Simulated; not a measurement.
# As2S3 (Orpiment): a single-point run

Wanted: field gradients for As2S3 (Orpiment).

Program: an electronic-structure code. Level of theory: DFT, PBE, plane-wave PAW, default files, scalar-relativistic. These are calculated values, not measurements.

### Step 1. Starting point

Symmetry: P2_1/c, No. 14, monoclinic system. The conventional cell has a = 4.256 Å, b = 9.577 Å, c = 12.191 Å, α = 90.00°, β = 109.75°, γ = 90.00°. Around As (site symmetry 1) lie 3 S at 2.27 to 2.29 Å. As (site symmetry 1) has 3 S at 2.24 to 2.31 Å as nearest neighbours. Around S (site symmetry 1) lie 2 As at 2.24 to 2.29 Å. S (site symmetry 1) has 2 As at 2.27 to 2.29 Å as nearest neighbours. S (site symmetry 1) has 2 As at 2.29 to 2.31 Å as nearest neighbours.

Structure file:

```cif
data_structure
_symmetry_space_group_name_H-M 'P 1'
_symmetry_Int_Tables_number 1
_cell_length_a 4.2560
_cell_length_b 9.5770
_cell_length_c 12.1914
_cell_angle_alpha 90.000
_cell_angle_beta 109.751
_cell_angle_gamma 90.000
_cell_volume 467.68
loop_
_atom_site_label
_atom_site_type_symbol
_atom_site_fract_x
_atom_site_fract_y
_atom_site_fract_z
_atom_site_occupancy
As1 As 0.40195 0.19171 0.26469 1
As2 As 0.59805 0.69171 0.23531 1
As3 As 0.59805 0.80829 0.73531 1
As4 As 0.40195 0.30829 0.76469 1
As5 As 0.12605 0.32122 0.48677 1
As6 As 0.87395 0.82122 0.01323 1
As7 As 0.87395 0.67878 0.51323 1
As8 As 0.12605 0.17878 0.98677 1
S1 S 0.89340 0.12128 0.40151 1
S2 S 0.10660 0.62128 0.09849 1
S3 S 0.10660 0.87872 0.59849 1
S4 S 0.89340 0.37872 0.90151 1
S5 S 0.33728 0.39723 0.34738 1
S6 S 0.66272 0.89723 0.15262 1
S7 S 0.66272 0.60277 0.65262 1
S8 S 0.33728 0.10277 0.84738 1
S9 S 0.56338 0.29354 0.12234 1
S10 S 0.43662 0.79354 0.37766 1
S11 S 0.43662 0.70646 0.87766 1
S12 S 0.56338 0.20646 0.62234 1
```

### Step 2. The run

Input file input.yaml:

```yaml
crystal:
  lattice:
    - [4.256, 0.0, 0.0]
    - [0.0, 9.577, 0.0]
    - [-4.1198151556, 0.0, 11.4741918534]
  atoms:
    - { symbol: As, position: [0.40195, 0.19171, 0.26469] }
    - { symbol: As, position: [0.59805, 0.69171, 0.23531] }
    - { symbol: As, position: [0.59805, 0.80829, 0.73531] }
    - { symbol: As, position: [0.40195, 0.30829, 0.76469] }
    - { symbol: As, position: [0.12605, 0.32122, 0.48677] }
    - { symbol: As, position: [0.87395, 0.82122, 0.01323] }
    - { symbol: As, position: [0.87395, 0.67878, 0.51323] }
    - { symbol: As, position: [0.12605, 0.17878, 0.98677] }
    - { symbol: S, position: [0.8934, 0.12128, 0.40151] }
    - { symbol: S, position: [0.1066, 0.62128, 0.09849] }
    - { symbol: S, position: [0.1066, 0.87872, 0.59849] }
    - { symbol: S, position: [0.8934, 0.37872, 0.90151] }
    - { symbol: S, position: [0.33728, 0.39723, 0.34738] }
    - { symbol: S, position: [0.66272, 0.89723, 0.15262] }
    - { symbol: S, position: [0.66272, 0.60277, 0.65262] }
    - { symbol: S, position: [0.33728, 0.10277, 0.84738] }
    - { symbol: S, position: [0.56338, 0.29354, 0.12234] }
    - { symbol: S, position: [0.43662, 0.79354, 0.37766] }
    - { symbol: S, position: [0.43662, 0.70646, 0.87766] }
    - { symbol: S, position: [0.56338, 0.20646, 0.62234] }
kpoints:
  mp_grid: { grid: [1, 1, 1] }
scf:
  occupations: { method: fermi_dirac, width: 0.02 }
  max_iter: 75
hamiltonian:
  xc: pbe
  pseudopotentials: { kind: paw }
output:
  forces: true
  stress: true
  populations: true
  efg:
    quadrupole_moments_barn: { As: 0.311, S: -0.0694 }
    contact_densities: true
```

Run with:

```bash
$ dft run input.yaml --threads 1 --pin off --max-ram 3072MiB --backend cpu --events-out ev --progress --plain --runs-dir out
```

Q: Will this input give a usable result? If not, why, and what should change?

The run converged and reported no error. That alone doesn't make the input a sound one.

In the input, kpoints.mp_grid.grid is [1, 1, 1]. One k-point can't sample the Brillouin zone of so small a cell.

The test: set kpoints.mp_grid.grid to [7, 3, 3].

Time and hardware: of two timed runs behind this (inputs of 20 atoms), the shorter took 7.3 s of wall time and the longer 1.8 min, on one thread of Arm Neoverse V2. The hosts were shared, and the program was a development build.
